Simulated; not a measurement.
## Phonons of TaP (P-6m2)

```
Ta P
1.0
     3.28393    0.00000    0.00000
    -1.64196    2.84396    0.00000
     0.00000    0.00000    3.31426
Ta P
1 1
Direct
  0.66667 0.33333 0.00000
  0.00000 0.00000 0.50000
```

Level of theory, where no other is named: PBEsol, all-electron LAPW, scalar-relativistic. k mesh 12×12×10, Fermi-Dirac smearing of 0.050 eV, basis error target 1 meV/atom. The cell was relaxed by PAW under this functional. This phase needn't be the one found at ambient conditions.

Atoms are displaced by 0.01 Å in the smallest supercells that hold the wave vectors of a 2×2×2 mesh. Negative values stand for unstable modes.

What are the phonon energies at the solved wave vectors, in cm⁻¹?

```csv
q,point,modes (cm⁻¹)
0.000 0.000 0.000,Gamma,"344.9, 366.4 (×2)"
0.500 0.000 0.000,M,"106.5, 171.8, 180.4, 351.1, 366.5, 401.5"
0.000 0.000 0.500,A,"159.9 (×2), 194.9, 310.8 (×2), 411.1"
0.500 0.000 0.500,L,"139.8, 147.6, 173.6, 351.8, 394.4, 405.8"
```

Is the structure dynamically stable at these wave vectors?

Yes, no mode is unstable there; wave vectors off this mesh aren't tested.

How do the optical zone-centre modes decompose, and which are active?

Point group -6m2: Γ_opt = A2'' + E'.

```csv
label,cm⁻¹,activity,mostly
A2'',344.9,IR,P (85 %)
E',366.4,IR and Raman,P (85 %)
```

In a metal the activity is that of symmetry alone; free carriers screen the infrared modes.

How well do frozen-core PAW files reproduce these all-electron values?

With a cutoff of 420 eV and displacements of 0.0025 Å, the r.m.s. difference over the modes is 0.8 cm⁻¹; the largest difference is 412.9 (PAW) against 411.1 cm⁻¹ (LAPW).

Limits of these numbers: responses of metals move with mesh and smearing; no spin-orbit coupling on heavy atoms; the frozen-core PAW files of the compared runs were fitted under PBE, their cores solved anew for this functional.

Of two timed runs behind this (PBEsol phonon), the shorter took 2.7 min of wall time and the longer 85 min, on 2 threads of Arm Neoverse V1. Launch command: `dft run input.yaml --threads 2 --pin off --max-ram 5120MiB --backend cpu --events-out ev --progress --plain --runs-dir out`. The hosts were shared, and the program was a development build.
